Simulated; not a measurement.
**Cs₂KYF₆: reading a single point**

```
CELL_PARAMETERS angstrom
0.00000 4.77248 4.77248
4.77248 0.00000 4.77248
4.77248 4.77248 0.00000
ATOMIC_POSITIONS crystal
F 0.77500 0.22500 0.22500
F 0.22500 0.77500 0.22500
F 0.22500 0.77500 0.77500
F 0.77500 0.22500 0.77500
F 0.22500 0.22500 0.77500
F 0.77500 0.77500 0.22500
K 0.50000 0.50000 0.50000
Y 0.00000 0.00000 0.00000
Cs 0.25000 0.25000 0.25000
Cs 0.75000 0.75000 0.75000
```

Method: PBE, no spin polarisation; PAW, plane waves to 420 eV, 5×5×5 Γ-centred mesh, fermi-dirac occupations (width 0.1 eV), atoms fixed.

**Question.** Which element gives electrons and which takes them?

**Answer.** Bader charges in e: Cs +0.91, K +0.88, Y +2.29, F -0.83. In the mean Y gives up most and F takes most.

**Question.** Where is the largest force?

**Answer.** The largest is on F6 (and as large on other atoms): 0.52 eV/Å, components (0.00, 0.00, -0.52). It makes 180° with the line to a nearest neighbour, Y8 at 2.15 Å, pointing away from it.

**Question.** What do density and ELF say about some of the short contacts?

**Answer.** F–Y at 2.15 Å: least valence density 0.51 e/Å³ and ELF 0.14 there. K–F at 2.62 Å: least valence density 0.13 e/Å³ and ELF 0.04 there, a closed-shell (ionic or weak) contact. Cs–F at 3.38 Å: least valence density 0.05 e/Å³ and ELF 0.02 there, a closed-shell (ionic or weak) contact. Both are smooth PAW fields, read partly inside the augmentation spheres.

**Question.** Is there a gap, and of what kind?

**Answer.** The gap is 6.57 eV, direct at the points sampled.

Origin: a database entry at a rescaled volume.

The run behind this (10 atoms in its input) took 92 s of wall time on one thread (processor not recorded). The program was a development build.
